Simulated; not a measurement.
## Comparing deformations in TaRu

Theory: DFT PBEsol, scalar-relativistic, plane waves, PAW. Settings: plane waves to 420 eV, k-mesh 20×20×18 (Γ-centred), Gaussian smearing 0.15 eV. Spin–orbit coupling is left out, which can shift energies with elements as heavy as these. No spin polarisation. Energies are free energies at this smearing, counted from the undisturbed cell; pressure is positive in compression.

Reference structure (relaxed at this level; with this scan's settings it stands at 0.1 GPa; it needn't be the usual structure):

```
CELL_PARAMETERS angstrom
3.02346 0.00000 0.00000
0.00000 3.02346 0.00000
0.00000 0.00000 3.38723
ATOMIC_POSITIONS crystal
Ta 0.50000 0.50000 0.50000
Ru 0.00000 0.00000 0.00000
```

The cell is strained by ε times a Voigt pattern (xx, yy, zz, yz, xz, xy; engineering shear) with fractional coordinates fixed. τ = (1/V0) dE/dε comes from the stress tensor. Of each scan, only the three points used here are listed.

| pattern | ε | τ (GPa) |
| --- | --- | --- |
| (0, 0, 0, 1, 0, 0) | -0.0300 | -2.12 |
| (0, 0, 0, 1, 0, 0) | 0.0000 | 0.00 |
| (0, 0, 0, 1, 0, 0) | 0.0150 | 1.05 |
| (0, 0, 0, 0, 0, 1) | -0.0300 | -2.14 |
| (0, 0, 0, 0, 0, 1) | 0.0000 | 0.00 |
| (0, 0, 0, 0, 0, 1) | 0.0150 | 1.07 |

Task: Which constants do the scans give, and which deformation costs least for the same size of strain tensor?

Result: The slope dτ/dε at zero (parabola through three points) is pᵀCp: (0, 0, 0, 1, 0, 0) gives C44 = 70 GPa; (0, 0, 0, 0, 0, 1) gives C66 = 71 GPa. The size of the strain tensor, ε:ε, is ε² times 0.5, 0.5. Per unit of it the stiffnesses are 141, 142 GPa, so (0, 0, 0, 1, 0, 0) is the softest of these, level with (0, 0, 0, 0, 0, 1): at ε:ε = (1 %)² the quadratic term costs 0.68 meV/atom against 0.69 for the stiffest.

In a metal these slopes depend on the k mesh and the smearing.

Timing: 9 of the runs behind this (PBEsol single point; inputs of 2 atoms) took 6 s to 2.4 min of wall time each (median 82 s), on 1 to 2 threads of Intel Xeon 6975P-C (Granite Rapids) or Intel Xeon at 2.5 GHz (Skylake/Cascade Lake). Launch command of the longest: `dft run input.yaml --threads 1 --pin off --max-ram 2560MiB --backend cpu --events-out ev --progress --plain --runs-dir out`. The hosts were shared, so the times are rough. The program was a development build.
